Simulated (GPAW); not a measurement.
The system is HgTe (Coloradoite).

```
CELL_PARAMETERS angstrom
0.00000 3.21450 3.21450
3.21450 0.00000 3.21450
3.21450 3.21450 0.00000
ATOMIC_POSITIONS crystal
Hg 0.00000 0.00000 0.00000
Te 0.75000 0.75000 0.75000
```

| Property | Result |
| --- | --- |
| Program | GPAW 26.7.0 |
| Task | relaxation of cell and atoms |
| Functional | PBE |
| Dispersion | D3 |
| Potentials or basis | GPAW PAW data sets (gpaw-data 1.2.1) |
| Cutoff | 600 eV |
| Basis | pw |
| k mesh | 7 × 7 × 7 |
| Occupations | fermi-dirac, width 0.05 eV |
| Spin | no spin polarisation |

At the start: pressure 2.5 GPa; volume 33.22 Å³/atom.

**Question.** How do energy, volume and symmetry change on relaxing?

**Answer.** Over 4 steps the energy falls by 13.5 meV/atom and the volume is 35.04 Å³/atom (+5.5 %); space group F-43m (No. 216, to 0.05 Å).

The path:
| step | energy change (eV) | largest force (eV/Å) | pressure (GPa) | volume (Å³) |
| --- | --- | --- | --- | --- |
| 1 | 0.0000 | 0.0000 | 2.46 | 66.43 |
| 2 | -0.0100 | 0.0000 | 1.90 | 67.16 |
| 3 | -0.0268 | 0.0000 | 0.14 | 69.85 |
| 4 | -0.0269 | 0.0000 | 0.01 | 70.08 |

Final structure:
```yaml
crystal:
  lattice:
    - [0.00000, 3.27230, 3.27230]
    - [3.27230, 0.00000, 3.27230]
    - [3.27230, 3.27230, 0.00000]
  atoms:
    - { symbol: Hg, position: [0.00000, 0.00000, 0.00000] }
    - { symbol: Te, position: [0.75000, 0.75000, 0.75000] }
```

Caveat: the real-space grid changes only in steps as the cell moves; pairwise dispersion overbinds metals, which lowers pressure and volume.

The PBE+D3 cell relaxation behind this (2 atoms in its input) took 37 s of wall time on one thread of Intel Xeon 6975P-C (Granite Rapids). The host was shared with other jobs, which can slow a run.
